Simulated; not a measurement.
The system is PbO (Litharge).

```
Pb O
1.0
     3.99000    0.00000    0.00000
     0.00000    3.99000    0.00000
     0.00000    0.00000    5.01000
Pb O
2 2
Direct
  0.50000 0.00000 0.76000
  0.00000 0.50000 0.24000
  0.50000 0.50000 0.00000
  0.00000 0.00000 0.00000
```

```yaml
Program: an electronic-structure code
Task: relaxation of cell and atoms
Functional: HSE06
Potentials_or_basis: built-in PAW
Cutoff: "420 eV (not typed: the program's choice for these potentials)"
k_mesh: 4 × 4 × 4
Occupations: fermi-dirac, width 0.05 eV
Spin: no spin polarisation
```

At the start: volume 19.94 Å³/atom.

Question: Where does the relaxation end?

Answer: It ends after 12 steps and the volume is 22.25 Å³/atom (+11.6 %); space group P4/nmm (No. 129, to 0.05 Å).

The path:
| step | energy change (eV) | largest force (eV/Å) | volume (Å³) |
| --- | --- | --- | --- |
| 1 | 0.0000 | 0.6482 | 79.76 |
| 2 | -0.0374 | 0.0066 | 82.64 |
| 3 | -0.0437 | 0.0460 | 84.25 |
| 4 | -0.0460 | 0.0062 | 84.88 |
| 5 | -0.0608 | 0.0041 | 84.88 |
| 6 | -0.0627 | 0.0036 | 86.43 |
| 7 | -0.0619 | 0.0088 | 87.86 |
| 8 | -0.0618 | 0.0014 | 87.95 |
| 9 | -0.0677 | 0.0024 | 87.95 |
| 10 | -0.0670 | 0.0122 | 88.88 |
| 11 | -0.0668 | 0.0010 | 89.02 |
| 12 | -0.0684 | 0.0013 | 89.02 |

Final structure:
```xyz
4
Lattice="3.9807 0.0000 0.0000 0.0000 3.9807 0.0000 0.0000 0.0000 5.6176" Properties=species:S:1:pos:R:3 pbc="T T T"
Pb    1.9904    0.0000    4.4373
Pb    0.0000    1.9904    1.1803
O     1.9904    1.9904    0.0000
O     0.0000    0.0000    0.0000
```

Caveat: the plane-wave basis is chosen anew once the cell has moved, so the energies of steps on either side of that aren't comparable; the PAW data sets come from PBE, with cores solved anew for the run's functional, which leaves a small shift of forces and pressure.

A run of the HSE06 cell relaxation behind this (4 atoms in its input) took 2.9 min of wall time on one NVIDIA H100 GPU, with 2 threads of AMD EPYC 7R13 (Zen 3). The host was shared with other jobs. The program was a development build.
